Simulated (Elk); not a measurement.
Crystal: Bi2Se3 (Paraguanajuatite).

```xyz
5
Lattice="2.0715 1.1960 9.5453 -2.0715 1.1960 9.5453 0.0000 -2.3920 9.5453" Properties=species:S:1:pos:R:3 pbc="T T T"
Bi    0.0000    0.0000   17.1587
Bi    0.0000    0.0000   11.4773
Se    0.0000    0.0000   22.5738
Se    0.0000    0.0000    6.0622
Se    0.0000    0.0000    0.0000
```

Base run:

| Item | Value |
| --- | --- |
| Program | Elk 11.2.3 (patched build) |
| Functional | PBEsol |
| Potentials or basis | APW+lo |
| rgkmax | 8 |
| k mesh | 8 × 8 × 8 |
| Occupations | fermi-dirac, width 0.05 eV |
| Spin | no spin polarisation |

Its results: band gap on the k mesh 0.14 eV, direct.

The run is repeated on the same cell with these changes: functional from PBEsol to TB-mBJ. What comes out?

Band gap on the k mesh 0.70 eV, direct.

Caveats: spin-orbit coupling is left out, which as a rule narrows the gap of such compounds by several tenths of an eV; this is a model potential without an energy functional, so only levels have meaning (some runs).

Not every run made on this cell is shown here.

Wall times with 5 atoms in the input: PBEsol band structure, 2 min; TB-mBJ band structure, 31 min. They ran on 8 threads of Arm Neoverse V1. Launch command: `OMP_NUM_THREADS=8 elk`. Each time covers all that its run computed. The hosts were shared with other jobs.
